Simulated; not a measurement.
A plane-wave DFT run (scalar-relativistic PAW potentials unless the input names others): input and command.

```yaml
crystal:
  lattice:
    - [0.0, 2.685956, 2.8995824]
    - [2.7342889, 0.0, 2.8995824]
    - [2.7342889, 2.685956, 0.0]
  atoms:
    - { symbol: Tl, position: [0.0411184211, 0.0411184211, -0.0411184211] }
    - { symbol: F, position: [0.4588815789, 0.4588815789, 0.5411184211] }
basis:
  ecutwfc: 420
kpoints:
  mp_grid: { grid: [8, 8, 8] }
hamiltonian:
  xc: pbe
  hubbard: { sites: [{ species: Tl, l: p, u_eff: -5.0 }] }
scf:
  occupations: { method: gaussian, width: 0.02 }
  max_iter: 50
output:
  forces: true
  eigenvalues: true
  stress: true
```

```bash
dft run input.yaml --threads 1 --pin off --max-ram 1331MiB --backend cpu --events-out ev --progress --plain --runs-dir out
```

Abridged log:
```
Basis set: ecut = 420 eV, 845 PW (Γ), exchange–correlation on 54×54×54 points (8 copies of the dense FFT grid, shifted against one another)
Bands: 14, of which v1, the nominal top of the filled ones, is band 10 counted from 1 (9 counted from 0)
Symmetry: 4 space group operations
k-points: 95 of 512 (time reversal used)
SCF iter   1: F=—  HF=-12260.931337 eV  |F-HF|=—  |Δ(HF+E_count)|=         —  Δρ=3.06e-1  dr2=3.94e1  ethr=3.10e-3  ⟨swp⟩=6.0  Hψ=7453  notcnv=0
SCF iter   2: F=—  HF=-12267.172472 eV  |F-HF|=—  |Δ(HF+E_count)|=    6.24e0  Δρ=3.31e-1  dr2=3.24e1  ethr=3.10e-3  ⟨swp⟩=4.2  Hψ=5940  notcnv=0
SCF iter   3: F=—  HF=-12255.980559 eV  |F-HF|=—  |Δ(HF+E_count)|=    1.12e1  Δρ=1.02e-1  dr2=3.93e0  ethr=3.10e-3  ⟨swp⟩=4.0  Hψ=4503  notcnv=0
SCF iter   4: F=—  HF=-12254.849530 eV  |F-HF|=—  |Δ(HF+E_count)|=    1.13e0  Δρ=1.10e-2  dr2=2.36e-2  ethr=3.10e-3  ⟨swp⟩=2.1  Hψ=3432  notcnv=0
SCF iter   5: F=—  HF=-12254.885988 eV  |F-HF|=—  |Δ(HF+E_count)|=   3.65e-2  Δρ=1.96e-2  dr2=1.63e-1  ethr=1.18e-4  ⟨swp⟩=2.1  Hψ=3432  notcnv=0
SCF iter   6: F=—  HF=-12254.846098 eV  |F-HF|=—  |Δ(HF+E_count)|=   3.99e-2  Δρ=1.27e-3  dr2=7.47e-4  ethr=1.18e-4  ⟨swp⟩=2.0  Hψ=3133  notcnv=0
SCF iter   7: F=—  HF=-12254.845952 eV  |F-HF|=—  |Δ(HF+E_count)|=   1.46e-4  Δρ=4.76e-4  dr2=1.04e-4  ethr=3.74e-6  ⟨swp⟩=1.0  Hψ=1602  notcnv=0
SCF iter   8: F=—  HF=-12254.845936 eV  |F-HF|=—  |Δ(HF+E_count)|=   1.62e-5  Δρ=2.55e-4  dr2=2.96e-5  ethr=5.21e-7  ⟨swp⟩=1.0  Hψ=1330  notcnv=0
SCF iter   9: F=—  HF=-12254.845927 eV  |F-HF|=—  |Δ(HF+E_count)|=   8.33e-6  Δρ=2.61e-5  dr2=3.58e-7  ethr=1.48e-7  ⟨swp⟩=1.9  Hψ=1666  notcnv=0
SCF iter  10: F=-12254.845927 eV  HF=-12254.845927 eV  |F-HF|=4.71e-8  |Δ(HF+E_count)|=   7.59e-8  Δρ=1.11e-5  dr2=5.01e-8  ethr=5.00e-10  ⟨swp⟩=5.0  Hψ=6003  notcnv=0
SCF 1 converged in 10 iterations: F = -12254.845927 eV  dr2 = 5.01e-8
SCF converged after 10 iterations
Free energy (F): -12254.845927 eV
Harris-Foulkes:  -12254.845927 eV  (|F-HF|=4.71e-8)
Internal energy: -12254.845927 eV  (E = F + TS)
E sigma→0 (E₀):  -12254.845927 eV
Fermi energy:    5.761049 eV
--- Forces (eV/Å), atoms counted from 1 ---
  atom   1  Tl     0.00000000     0.00000000    -0.17540970
  atom   2  F      0.00000000     0.00000000     0.17542784
--- Stress (GPa, compression-positive) ---
       -0.443200       0.000000       0.000000
        0.000000       0.352939       0.000000
        0.000000       0.000000       1.058031
  P = ⅓ Tr σ = 0.3226 GPa (3.226 kbar)
Occupation matrices written to <dir>
```

**Question.** What is wrong with this input?

**Answer.** The fault is an enormous or negative U (hamiltonian.hubbard: not typed → {"sites": [{"species": "Tl", "l": "p", "u_eff": -5.0}]}, the first being the value of the sound run). Setting it back cures it. The run converged all the same, with an energy at zero smearing 899 meV/atom below the reference's (the Hamiltonian itself differs), pressure 0.32 GPa, largest force 0.175 eV/Å, gap on the mesh 1.16 eV, so convergence alone doesn't show that an input is right. A reference run from the same start on usual settings converged with pressure 4.71 GPa, largest force 0.369 eV/Å, gap on the mesh 2.28 eV.

Time and hardware: of two timed runs behind this (inputs of 2 atoms), the shorter took 9.6 s of wall time and the longer 15 s, on one thread (processor not recorded). For example: PBE single point, 9.6 s. The program was a development build.
